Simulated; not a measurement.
# Fe (P-1): a series of runs

One crystal, Fe, is run at these levels: PBEsol+D4, LDA+U, r2SCAN+D4+U; tasks: electric field gradients, density of states, band structure.

All numbers are computed with an electronic-structure code; they aren't measurements. Logs are shortened: lines on timing, memory, paths and dates and some standing lists are left out, and cuts for length are marked.

### 1 The cell of the first run

The typed cell holds 1 atom: a = 2.482 Å, b = 2.514 Å, c = 2.525 Å, α = 60.17°, β = 60.18°, γ = 58.97°.

This isn't the form of Fe at room conditions, which is bcc.

### 2 Electric field gradients, PBEsol+D4, collinear spin, ferromagnetic start (cell sheared at random, sigma 0.01, atoms nudged by 0.01 Å)

Input file input.yaml:

```yaml
crystal:
  lattice:
    - [0.02466418, 1.74031518, 1.7688144]
    - [1.76939145, 0.00757973, 1.78589885]
    - [1.79126234, 1.77927053, -0.01429116]
  atoms:
    - { symbol: Fe, position: [0.0, 0.0, 0.0], spin: 3.0 }
kpoints:
  mp_grid: { grid: [13, 13, 13] }
scf:
  occupations: { method: fermi_dirac, width: 0.1 }
hamiltonian:
  xc: pbesol
  dispersion: d4
  pseudopotentials: { kind: all_electron, datasets: crystal }
magnetization:
  spin_polarized: true
output:
  forces: true
  stress: true
  eigenvalues: true
  efg: {}
```

Potentials or basis: all-electron PAW datasets made for the crystal.

On the command line:

```
dft run input.yaml --threads 2 --pin off --max-ram 6144MiB --backend cpu --events-out ev --progress --plain --runs-dir out
```

Log:

```text
Warning: RAYON_NUM_THREADS=2 ignored (pool sized by the plan → 2); use --threads N
hamiltonian.pseudopotentials.datasets: crystal makes datasets for this crystal and solves the spheres of its atoms anew in each pass: cutoff 320.0 eV, the density's 1280.0 eV; for an error of 0.50 meV an atom under PBE, 0.5 meV for the cell; an energy difference from a run of another recipe may be off by several times the error for the cell, under r2SCAN by more, where some 0.1 meV an atom stays at smaller errors; Fe in spheres of 1.228 Å, 16 of its electrons in bands
Engine: dft, x86_64-unknown-linux-gnu
Pseudopotentials: kind: all_electron
Pseudopotential: Fe, paw, valence charge 16, recommended cutoff 320 eV (normal), crystal/all_electron/pbesol/scalar/gaussian/Fe, Koelling and Harmon's equation, gaussian nucleus
Functional definition: PBEsol
  exchange = pbesol_x
  correlation = pbesol_c
a search for the magnetic state begins, with frozen cores and fixed partial waves. It gives no result and prints no iterations
the search for the magnetic state of this step took 15 SCF iterations with frozen cores. It stayed in its first state, in which the spheres begin
Crystal: 1 atoms, lattice volume = 11.078 Å³
Basis set: ecut = 320 eV, 143 PW (Γ), exchange–correlation on 30×30×30 points (8 copies of the dense FFT grid, shifted against one another)
Bands: 14, of which v1, the nominal top of the filled ones, is band 8 counted from 1 (7 counted from 0)
Symmetry: 2 space group operations
Space group: P-1 (ITA 2), of the structure as read, at distance tolerance 2.2e-5 Å
Magnetic group: BNS 2.4 (UNI 4), of the structure as read, at distance tolerance 2.2e-5 Å
k-points: 1099 of 2197
Non-local potential: Fe, projectors of the file, l = 0: 2, l = 1: 2, l = 2: 2
PAW form: soft (Blöchl's): semilocal exchange-correlation on the pseudo side does not see the compensation charge
PAW one-centre angular grid: Fe, 590 points (default); XC on its mesh's 1899 points in the sphere
Initial density: read from a saved state, or passed on in memory by an earlier SCF of this step, an earlier step, the calling program or the single point that the run made first
Starting moments: Σ|m| = 3 μB on 1 of 1 site; this step starts from the density that it was given
Initial wavefunctions: pseudopotential atomic-orbital guess
Functional: x = pbesol(κ = 0.804, μ = 0.12345679012345678), c = pbesol(β = 0.046)
iter 1 solved again at ethr=1.05e-4 eV; its pass at ethr=1.00e-1 eV (dr2=1.67e-2 eV) is discarded
SCF iter   1: F=—  HF=-34602.620064 eV  |F-HF|=—  |Δ(HF+E_count)|=         —  Δρ=1.50e-2 (↑1.50e-2 ↓1.00e-2)  dr2=1.88e-2  dr2_m=6.99e-4  M=1.206 μB ∫|m|=1.252 μB  β_m=0.30  ethr=1.05e-4  ⟨swp⟩=3.2  Hψ=175581  notcnv=0
preconditioner: auto → none  [metal: Δε(μ)=0.002 eV  Ē_g=15.197 eV  σ=0.100 eV  W_gap=0.00  n_scr=0 (ndim 8)  ℏωp=31.6 eV  f_vac=0.000  D(μ)=1.73/eV (n_scr^D=26)]
SCF iter   2: F=—  HF=-34602.580757 eV  |F-HF|=—  |Δ(HF+E_count)|=   3.93e-2  Δρ=1.84e-2 (↑1.84e-2 ↓1.07e-2)  dr2=4.47e-2  dr2_m=1.59e-3  M=1.183 μB ∫|m|=1.230 μB  β_m=0.40  ethr=1.05e-4  ⟨swp⟩=3.0  Hψ=64026  notcnv=0
SCF iter   3: F=—  HF=-34602.566834 eV  |F-HF|=—  |Δ(HF+E_count)|=   1.39e-2  Δρ=5.42e-3 (↑5.42e-3 ↓3.25e-3)  dr2=1.93e-3  dr2_m=1.47e-4  M=1.194 μB ∫|m|=1.240 μB  β_m=0.47  ethr=1.05e-4  ⟨swp⟩=2.0  Hψ=50269  notcnv=0
iter 4 solved again at ethr=6.57e-7 eV; its pass at ethr=1.21e-5 eV (dr2=1.05e-4 eV) is discarded
SCF iter   4: F=—  HF=-34602.564582 eV  |F-HF|=—  |Δ(HF+E_count)|=   2.25e-3  Δρ=1.25e-3 (↑1.25e-3 ↓7.76e-4)  dr2=9.01e-5  dr2_m=3.28e-5  M=1.188 μB ∫|m|=1.235 μB  β_m=0.47  ethr=6.57e-7  ⟨swp⟩=2.0  Hψ=121178  notcnv=0
eigensolver tolerance schedule: the retry pair's looser diagonalisation over-reported the residual by 0.17 of it (diagonalisation noise at 0.18 of the residual, at the tolerance the schedule requests for it); recorded, not acted on — ethr = c·dr2/N_el stays at c = 1.0e-1
SCF iter   5: F=—  HF=-34602.564707 eV  |F-HF|=—  |Δ(HF+E_count)|=   1.25e-4  Δρ=7.84e-4 (↑7.84e-4 ↓4.64e-4)  dr2=2.83e-5  dr2_m=1.53e-5  M=1.188 μB ∫|m|=1.234 μB  β_m=0.73  ethr=5.63e-7  ⟨swp⟩=2.0  Hψ=50059  notcnv=0
SCF iter   6: F=—  HF=-34602.564780 eV  |F-HF|=—  |Δ(HF+E_count)|=   7.33e-5  Δρ=1.09e-4 (↑6.95e-5 ↓1.09e-4)  dr2=1.20e-7  dr2_m=7.83e-7  M=1.188 μB ∫|m|=1.234 μB  β_m=0.87  ethr=1.77e-7  ⟨swp⟩=2.4  Hψ=51528  notcnv=0
SCF iter   7: F=—  HF=-34602.564782 eV  |F-HF|=—  |Δ(HF+E_count)|=   2.44e-6  Δρ=1.26e-4 (↑1.26e-4 ↓3.47e-5)  dr2=9.16e-7  dr2_m=5.89e-7  M=1.187 μB ∫|m|=1.233 μB  β_m=0.93  ethr=7.51e-10  ⟨swp⟩=3.1  Hψ=69511  notcnv=0
SCF iter   8: F=—  HF=-34602.564782 eV  |F-HF|=—  |Δ(HF+E_count)|=   1.23e-7  Δρ=9.39e-5 (↑9.39e-5 ↓3.01e-5)  dr2=4.34e-7  dr2_m=3.58e-7  M=1.186 μB ∫|m|=1.232 μB  β_m=0.97  ethr=7.51e-10  ⟨swp⟩=2.5  Hψ=54257  notcnv=0
SCF iter   9: F=—  HF=-34602.564783 eV  |F-HF|=—  |Δ(HF+E_count)|=   1.91e-7  Δρ=2.60e-5 (↑2.23e-5 ↓2.60e-5)  dr2=8.34e-8  dr2_m=1.15e-8  M=1.185 μB ∫|m|=1.231 μB  β_m=0.79  ethr=7.51e-10  ⟨swp⟩=3.0  Hψ=60895  notcnv=0
SCF iter  10: F=-34602.564783 eV  HF=-34602.564783 eV  |F-HF|=6.36e-9  |Δ(HF+E_count)|=   5.25e-8  Δρ=7.98e-6 (↑4.94e-6 ↓7.98e-6)  dr2=1.10e-8  dr2_m=6.57e-10  M=1.184 μB ∫|m|=1.230 μB  ethr=5.22e-10  ⟨swp⟩=2.2  Hψ=50626  notcnv=0
SCF 1 converged in 10 iterations: F = -34602.564788 eV  dr2 = 1.10e-8
  Residual-converged pass: ⟨swp⟩=3.0  Hψ=57762  notcnv=0  max |occ|·‖R‖ = 3.7e-6 eV (tolerance 3.7e-6 eV)  dr2=1.11e-8  dr2_m=6.41e-10  dr2_onsite=1.22e-8  max |Δocc| = 5.9e-10
SCF converged after 10 iterations
Magnetization: 1.1844 μB (8.5922 up, 7.4078 down)
Absolute magnetization: 1.2302 μB (∫|ρ↑−ρ↓|)
Spin contamination: -0.0654 ħ² per cell (⟨S²⟩ above its minimum at these occupations)
Per-site moments (μB) at R_I (Å): [(1.1991473480179513, 1.0143422192305969)]
Free energy (F): -34602.564788 eV
Harris-Foulkes:  -34602.564788 eV  (|F-HF|=6.36e-9)
Internal energy: -34602.509205 eV  (E = F + TS)
E sigma→0 (E₀):  -34602.536996 eV
Entropy (-TS):   -0.055583 eV (-55.583 meV/atom)
Past the cutoff: the bands carry plane waves up to 1.75 times it, of which those up to 1.5 times it add -0.000925 eV an atom, each by itself; the spheres take 0.000291 eV an atom off the energy for waves past 1.75 times it
By the cutoff:   a pressure is off by up to 0.009 GPa (1.2 times the spheres' own share and the shells' term, over an atom's volume, and 0.004 GPa: a bound that held against runs at twice the plane waves)
Past the cutoffs: a stress includes 0.0001 GPa for waves and charges beyond them, in addition to the slope of what the spheres take
In the spheres:  the bands' charges fall short by 1.3e-6 e at most (sound up to 1e-3)
Fermi energy:    19.072313 eV
--- Per-component energies (eV) ---
  E_band       = -204.012239
  E_kinetic    = 143.158636
  E_local      = -1258.785499  (includes V_loc(G=0)·N_el)
  E_nonlocal   = -358.285866
  E_hartree    = 674.749929
  E_xc         = -47.101732
  E_vxc        = -61.540750  (∫ρ·V_xc dr)
  E_paw        = -35413.140681  (= ΣΔE_a)
  E_vpaw       = -4063.001286  (= ΣTr[D̂ρ^β])
  E_ewald      = -2387.843715
  E_disp       = -0.208234  (pairwise vdW)
  E_smearing   = -0.055583  (= −TS)
  E_closure    = 4044.947956  (closes the sum)
  Σ components = -34602.564788   (vs F -34602.564788, Δ=0.00e0)
  The terms above E_closure are by the made datasets' own strengths, without shells solved beside the bands.
--- Forces (eV/Å), atoms counted from 1 ---
  atom   1  Fe     0.00000000     0.00000000     0.00000000
  max |Σ_I F_I| component: 0.00e0 eV/Å
--- Stress (GPa, compression-positive) ---
      -21.501464      -3.706159      -0.141222
       -3.706159     -20.556068       2.352889
       -0.141222       2.352889     -22.986242
  P = ⅓ Tr σ = -21.6813 GPa (-216.813 kbar)
--- PAW observables at the nuclei: V_zz in 10²¹ V/m², potentials from the cell's mean, atoms counted from 1 ---
  atom   1  Fe V_zz =    +0.314298   η = 0.8680   by run symmetry: allowed
            electrostatic potential = -3211.527399 V   contact ρ = 100416.330172 e/Å³   contact ρ_s (e/Å³): all electrons -2.200494, valence +1.860638
--- Band table (eV; the first three rows and the last of 2198) ---
  k-point 0 ↑: bands = ["-68.3662", "-34.3001", "-34.2775", "-34.2483", "10.3776", "17.0207", "17.0948", "17.3082", "18.1590", "18.2579", "40.9263"]
  k-point 1 ↑: bands = ["-68.3618", "-34.3247", "-34.2808", "-34.2519", "10.6068", "16.9499", "17.1413", "17.3630", "18.1442", "18.2373", "40.3708"]
  k-point 2 ↑: bands = ["-68.3497", "-34.3936", "-34.2897", "-34.2610", "11.2676", "16.7759", "17.2194", "17.4627", "18.1647", "18.2403", "37.8305"]
  k-point 1098 ↓: bands = ["-66.8685", "-33.4077", "-32.9975", "-32.9624", "14.9929", "17.9793", "18.2159", "18.8221", "20.6155", "21.4607", "27.2820"]
```

Wall time 60 s (2 threads of Intel Xeon 6975P-C (Granite Rapids), shared host); peak memory 1.5 GiB.

What came out:

- Free energy: -34602.5648 eV
- Pressure: -21.7 GPa
- Band gap on the k mesh: none (metal or under the smearing width)
- Net moment: 1.18 μB per cell
- Absolute moment: 1.23 μB per cell
- Site moments: Fe +1.20 μB

Caveat: so large a pressure means that the cell lies far from this level's equilibrium, or that cutoff or potentials fall short; pairwise dispersion overbinds metals, which lowers pressure and volume.

### 3 Density of states, LDA+U, collinear spin, ferromagnetic start (cell sheared at random, sigma 0.01, atoms nudged by 0.01 Å)

Input file input.yaml:

```yaml
crystal:
  lattice: { a: 2.4815337252, b: 2.5140084045, c: 2.5248026907, alpha: 60.1695386368, beta: 60.1824953225, gamma: 58.9717042044 }
  atoms:
    - { symbol: Fe, position: [0.0, 0.0, 0.0], spin: 3.0 }
kpoints:
  mp_grid: { grid: [13, 13, 13] }
scf:
  occupations: { method: gaussian, width: 0.1 }
hamiltonian:
  xc: lda
  pseudopotentials:
    kind: all_electron
    lapw: { basis_error: 0.001, small_component_spin: dirac_moment }
  hubbard:
    occupation_matrices:
      s0_up:
        matrix:
          - [0.98, 0.0, 0.0, 0.0, 0.0]
          - [0.0, 0.98, 0.0, 0.0, 0.0]
          - [0.0, 0.0, 0.98, 0.0, 0.0]
          - [0.0, 0.0, 0.0, 0.98, 0.0]
          - [0.0, 0.0, 0.0, 0.0, 0.98]
      s0_down:
        matrix:
          - [0.025311, 0.002414, -0.050201, -0.029054, 0.041233]
          - [0.002414, 0.021097, -0.022821, -0.013208, 0.018744]
          - [-0.050201, -0.022821, 0.494519, 0.274633, -0.389751]
          - [-0.029054, -0.013208, 0.274633, 0.178946, -0.225572]
          - [0.041233, 0.018744, -0.389751, -0.225572, 0.340126]
    sites:
      - { site: 0, l: d, u_eff: 4, starting_ns: [{ spin: up, occupation_matrix: s0_up }, { spin: down, occupation_matrix: s0_down }] }
    ns_hold: { iters: 10 }
    double_counting: fll
    projectors: ortho-atomic
magnetization:
  spin_polarized: true
output:
  forces: true
  stress: true
  eigenvalues: true
  dos: { projected: false, de: 0.2, e_range: [-14, 6] }
  hubbard: {}
```

Potentials or basis: all-electron LAPW, Dirac moment of small components.

On the command line:

```
dft run input.yaml --threads 2 --pin off --max-ram 6144MiB --backend cpu --events-out ev --progress --plain --runs-dir out
```

Wall time 3.9 min (2 threads of Intel Xeon 6975P-C (Granite Rapids), shared host); peak memory 1.5 GiB.

It converged, with:

```
Free energy            : -34570.7207 eV
Pressure               : 14.0 GPa
Band gap on the k mesh : none (metal or under the smearing width)
Net moment             : 2.76 μB per cell
Absolute moment        : 2.85 μB per cell
Site moments           : Fe +2.80 μB
```

Stress tensor (GPa, compression positive):
```
 8.76  9.22  3.14
 9.22 13.12 -1.56
 3.14 -1.56 19.98
```

Levels at points of the mesh, in eV from the Fermi level:
Spin up:
```csv
k point,band 7,band 8,band 9,band 10,band 11,band 12
"(0.00, 0.00, 0.00)",-4.33,-4.31,-3.24,-3.16,21.52,25.79
```
Spin down:
| k point | band 5 | band 6 | band 7 | band 8 | band 9 | band 10 |
| --- | --- | --- | --- | --- | --- | --- |
| (0.00, 0.00, 0.00) | -8.56 | -0.67 | -0.42 | 1.07 | 2.54 | 2.79 |

States per cell in windows of 0.5 eV (zero at the Fermi level; states under -8 eV left out):
```csv
from (eV),up,down
-8.0,0.02,0.01
-7.5,0.06,0.02
-7.0,0.28,0.02
-6.5,0.56,0.03
-6.0,0.44,0.04
-5.5,0.34,0.04
-5.0,0.46,0.05
-4.5,0.66,0.08
-4.0,0.55,0.11
-3.5,0.57,0.15
-3.0,0.45,0.21
-2.5,0.56,0.30
-2.0,0.23,0.30
-1.5,0.05,0.41
-1.0,0.05,0.39
-0.5,0.06,0.45
0.0,0.06,0.27
0.5,0.06,0.19
1.0,0.06,0.37
1.5,0.06,0.31
2.0,0.06,0.48
2.5,0.06,0.50
3.0,0.06,0.51
3.5,0.05,0.19
4.0,0.05,0.12
4.5,0.04,0.10
5.0,0.04,0.08
5.5,0.03,0.07
```

Caveat: the magnetic state may not be the lowest; the typed start of the occupations wasn't kept; the U is typed as a test and isn't derived for this compound.

(Continued in part 2 of 2.)
